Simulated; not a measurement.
## Na4HgP2, settings compared

The command:

```bash
dft run input.yaml --threads 1 --pin off --max-ram 2560MiB --backend cpu --events-out ev --progress --plain --runs-dir out
```

input.yaml:

```yaml
crystal:
  lattice:
    - [4.982093, 0.0, 0.0]
    - [-2.491047, 4.314624, 0.0]
    - [0.0, -2.876413, 8.43845]
  atoms:
    - { symbol: Na, position: [0.2075, 0.415, 0.6225] }
    - { symbol: Na, position: [0.7925, 0.585, 0.3775] }
    - { symbol: Hg, position: [0.0, 0.0, 0.0] }
    - { symbol: P, position: [0.0933, 0.1866, 0.2799] }
    - { symbol: P, position: [0.9067, 0.8134, 0.7201] }
    - { symbol: Na, position: [0.4019, 0.8038, 0.2057] }
    - { symbol: Na, position: [0.5981, 0.1962, 0.7943] }
  symmetry: { tolerance: 0.0003 }
kpoints:
  mp_grid: { grid: [5, 5, 5], shift: [0, 0, 0] }
magnetization:
  spin_polarized: false
scf:
  occupations: { method: fermi_dirac }
hamiltonian:
  pseudopotentials: { kind: paw }
  xc: pbesol
basis:
  ecutwfc: 420
output:
  forces: true
  stress: true
  eigenvalues: true
```

Origin of the cell: a database entry, scaled a little.

The smearing width isn't typed, so it takes its default of 0.1 eV.

Output of this run (shortened):

```
SCF iter   1: F=—  HF=-21054.009818 eV  Δρ=3.36e-3  dr2=4.60e-2
SCF iter   2: F=—  HF=-21053.996708 eV  Δρ=1.13e-3  dr2=5.52e-3
SCF iter   3: F=—  HF=-21053.995645 eV  Δρ=3.42e-4  dr2=4.29e-4
SCF iter   4: F=—  HF=-21053.995711 eV  Δρ=1.22e-4  dr2=1.34e-4  defer=1
SCF iter   5: F=—  HF=-21053.995693 eV  Δρ=4.64e-5  dr2=5.29e-6  defer=1
SCF iter   6: F=—  HF=-21053.995712 eV  Δρ=1.83e-5  dr2=1.19e-6  defer=1
SCF iter   7: F=—  HF=-21053.995713 eV  Δρ=6.29e-6  dr2=2.73e-7  defer=1
SCF iter   8: F=-21053.995713 eV  HF=-21053.995713 eV  Δρ=2.02e-6  dr2=1.20e-8
SCF 1 converged in 8 iterations: F = -21053.995713 eV  dr2 = 1.20e-8
SCF converged after 8 iterations
Free energy (F): -21053.995713 eV
Harris-Foulkes:  -21053.995713 eV  (|F-HF|=9.46e-11)
Internal energy: -21053.994182 eV  (E = F + TS)
E sigma→0 (E₀):  -21053.994947 eV
Entropy (-TS):   -0.001531 eV (-0.219 meV/atom)
Fermi energy:    4.765166 eV
--- Per-component energies (eV) ---
  E_band       = -1438.892094
  E_kinetic    = 1226.712644
  E_local      = -9478.222300  (includes V_loc(G=0)·N_el)
  E_nonlocal   = 605.988051
  E_hartree    = 3700.813934
  E_xc         = -494.695252
  E_vxc        = -581.890630  (∫ρ·V_xc dr)
  E_paw        = -11921.363835  (= ΣΔE_a)
  E_vpaw       = -613.108674  (= ΣTr[D̂ρ^β])
  E_aug_tail   = 0.000777  (compensation charges beyond the density's cutoff)
  E_ewald      = -4693.867821
  E_core_change = 0.639618  (= ΣΔE_core)
  E_smearing   = -0.001531  (= −TS)
  Σ components = -21053.995713   (vs F -21053.995713, Δ=0.00e0)
--- Forces (eV/Å), atoms counted from 1 ---
  atom   1  Na     0.000000    -0.000000    -0.016733
  atom   2  Na    -0.000000     0.000000     0.016733
  atom   3  Hg    -0.000000     0.000000     0.000000
  atom   4  P     -0.000000     0.000000     0.190142
  atom   5  P      0.000000    -0.000000    -0.190142
  atom   6  Na    -0.000000     0.000000     0.007119
  atom   7  Na     0.000000    -0.000000    -0.007119
  max |Σ_I F_I| component: 9.25e-18 eV/Å
--- Stress (GPa, compression-positive) ---
       -0.094004      -0.000000      -0.000000
       -0.000000      -0.094004       0.000000
       -0.000000       0.000000       0.664548
  P = ⅓ Tr σ = 0.1588 GPa (1.588 kbar)
```

The same input was run again with these changes:

1. `accuracy` default → low; `scf.n_extra_bands` default → 1; `basis.ecutwfc` 420 → "44.1 Ry"
2. `hamiltonian.xc` pbesol → r2scan
3. `basis.ecutwfc` 420 → "250 eV"; `hamiltonian.xc` pbesol → rpbe
4. `magnetization` { spin_polarized: false } → default; `crystal.atoms[0].spin` default → 2.0; `scf.max_iter` default → 80; typed moments: Na1 2

```csv
run,end,SCF iterations,P (GPa),max force component (eV/Å),moment (μB),ΔE(σ→0) (meV/atom)
base,converged,8,0.16,0.190,–,0
1,converged,7,0.16,0.190,–,-0.62
2,converged,8,0.45,0.255,–,–
3,converged,8,2.41,0.565,–,–
4,input refused,0,–,–,–,–
```

Energies are compared only where functional, datasets, charge and starting cell are the same.

Not properties of the system: run 3 (too coarse or loose: `basis.ecutwfc` = "250 eV").

Caveats of the base run: no spin-orbit coupling, though heavy elements are present.

Run 2: the cutoff lies below the datasets' advice.
Run 3: forces of this functional can be a tenth off on datasets made under PBE; the cutoff lies below the datasets' advice.

The base run ran for 6.7 s on 1 thread of Arm Neoverse V1, with other jobs on the host, peak memory 0.44 GiB, from the program's own first density.
